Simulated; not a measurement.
# Stress against strain in Ti

```xyz
1
Lattice="-1.6410 1.6410 1.6410 1.6410 -1.6410 1.6410 1.6410 1.6410 -1.6410" Properties=species:S:1:pos:R:3 pbc="T T T"
Ti    0.0000    0.0000    0.0000
```

The structure is an experimental refinement, used without relaxation.

Computed with an electronic-structure code, DFT, PBE, all-electron LAPW, scalar-relativistic.

Settings: a Γ-centred 14×14×14 k mesh, Fermi–Dirac smearing of 0.05 eV, basis error target 0.25 meV/atom, no spin polarisation.

The strain is applied along the Cartesian axes of the cell as listed (the other components stay zero). Fractional coordinates are held (clamped ions).

σ is the change of stress from the unstrained cell, whose pressure is -2.40 GPa (positive in compression); in σ tension is positive, so slopes are stress–strain coefficients at that pressure. In a metal the k mesh adds noise.

Only quantities that a quadratic follows smoothly over the whole series are listed; rougher ones are left out.

```tsv
εzz	σzz (GPa)	σxx (GPa)
-0.0300	-2.49	-3.47
-0.0200	-1.59	-2.27
-0.0100	-0.78	-1.11
0.0000	0.00	0.00
0.0200	1.56	2.03
0.0300	2.31	2.97
```

(1) Fit the series and read off the stiffness at zero strain.

(2) One run, at εzz = 0.0100, is withheld. Predict its row.

## Answers

(1) Least-squares fits y = p0 + p1 x + p2 x² to the rows give σzz (GPa): p1 = 79.6, p2 = -120; σxx (GPa): p1 = 107, p2 = -270. So C11 = 80 GPa and C12 = 107 GPa, which gives B = (C11 + 2 C12)/3 = 98 GPa.

(2) The fits give 0.80, 1.04; the run gave 0.78, 1.05.

Timing: 7 timed runs behind this took 7.4 to 8.3 s of wall time each (median 8.2 s), on one thread of Intel Xeon 6975P-C (Granite Rapids), where recorded. Launch command of the longest: `dft run input.yaml --threads 1 --pin off --max-ram 3072MiB --backend cpu --events-out ev --progress --plain --runs-dir out`. Some hosts were shared, and the program was a development build.
